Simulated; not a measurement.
## HfWC₂: what symmetry allows forces and stress to be

```
Hf W C
1.0
     1.62919    0.94062    5.42623
    -1.62919    0.94062    5.42623
     0.00000   -1.88123    5.42623
Hf W C
1 1 2
Cartesian
  0.0000 0.0000 -0.0976
  0.0000 0.0000 8.0532
  0.0000 0.0000 3.9139
  0.0000 0.0000 12.5485
```

The calculation used an electronic-structure code, DFT PBEsol, scalar-relativistic, plane waves, PAW.

Plane waves to 420 eV, a k mesh through Γ of 15×15×15 on the computed 4-atom cell and Gaussian smearing (0.10 eV); no spin polarisation.

This distorted cell has space group R3m, with 6 operations.

Task: Without a calculation: in which directions can each atom feel a force?

Result: A force must be left unchanged by every operation that keeps its atom in place, so it lies in the space that those operations leave fixed. Atoms that the group maps onto each other feel forces of one size.
```tsv
atom	site symmetry	operations at the site	equivalent to atom	allowed force (Cartesian)
Hf1	3m	6	1	along (0.00, 0.00, 1.00)
W2	3m	6	2	along (0.00, 0.00, 1.00)
C3	3m	6	3	along (0.00, 0.00, 1.00)
C4	3m	6	4	along (0.00, 0.00, 1.00)
```

That leaves 4 independent force components of 12, tied by 1 condition that the forces sum to zero, so 3 remain. A relaxation in this cell that keeps the symmetry moves the atoms in these directions alone.

Task: And the stress tensor?

Result: It must be invariant under the point group, which leaves 2 independent components: yz, xz, xy vanish; xx = yy.

Task: Do the computed values obey this?

Result: Yes. Forces (eV/Å):
```
Hf1  0.000  0.000  0.780
W2   0.000  0.000  1.654
C3   0.000  0.000  1.055
C4   0.000  0.000 -3.489
```

Stress (GPa, compression positive, xx yy zz yz xz xy): -19.96 -19.96 -26.02 0.00 0.00 0.00. The program imposes the same operations on density, forces and stress, so this confirms the analysis and is no independent test of the calculation.

Spin–orbit coupling is left out, which can shift energies with elements as heavy as these.

The PBEsol single point behind this (4 atoms in its input) took 42 s of wall time on one thread (processor not recorded). The program was a development build.
